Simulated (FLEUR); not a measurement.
## SiC (Moissanite 3C) under changes of volume

One of the cells (10.346 Å³/atom); the others are scaled copies at fixed shape and fractional positions:

```
Si C
1.0
     0.00000    2.17900    2.17900
     2.17900    0.00000    2.17900
     2.17900    2.17900    0.00000
Si C
1 1
Direct
  0.00000 0.00000 0.00000
  0.75000 0.75000 0.75000
```

| Item | Value |
| --- | --- |
| Program | FLEUR MaX-R8.1 (later development tree) |
| Functional | r2SCAN |
| Potentials or basis | all-electron |
| Basis | FLAPW |
| Kmax | 5.7 1/bohr |
| k mesh | 10 × 10 × 10 |
| Occupations | fermi-dirac, width 0.05 eV |
| Spin | no spin polarisation |

| volume (Å³/atom) | energy over the lowest point (meV/atom) | gap on the mesh (eV) |
| --- | --- | --- |
| 9.725 | ? | ? |
| 9.932 | 12.08 | 1.70 |
| 10.346 | 0.00 | 1.72 |
| 10.760 | 11.37 | 1.75 |
| 10.967 | 24.49 | 1.76 |

Q: What does the run at 9.725 Å³/atom give?

A: Energy over the lowest point 28.42 meV/atom; gap on the mesh 1.68 eV.

Worked out: A Birch-Murnaghan fit of order 2 (a polynomial in V^(-2/3)) to the other rows has its minimum at 10.34 Å³/atom with B0 = V·E''(V) = 227 GPa. It gives 28.50 meV/atom at 9.725 Å³/atom, against the run's 28.42. A straight line through the other rows of the gap, of slope 0.623 eV per unit of ln V, extrapolates to 1.69 eV, against the run's 1.68.

Energies are extrapolated to zero smearing.

Caveats: the meta-GGA is that of a development version, with a GGA for the radial functions and cores and without core tails.

A mesh can miss the band edges.

Time and hardware: 5 timed runs behind this (r2SCAN equation of state; inputs of 2 atoms) needed 83 s to 1.7 min of wall time each (median 92 s), on one thread of Intel Xeon Platinum 8259CL (Skylake/Cascade Lake). Launch command: `inpgen -f crystal.txt -profile fastHighL; fleur_MPI`. The hosts were shared, so the times are rough.
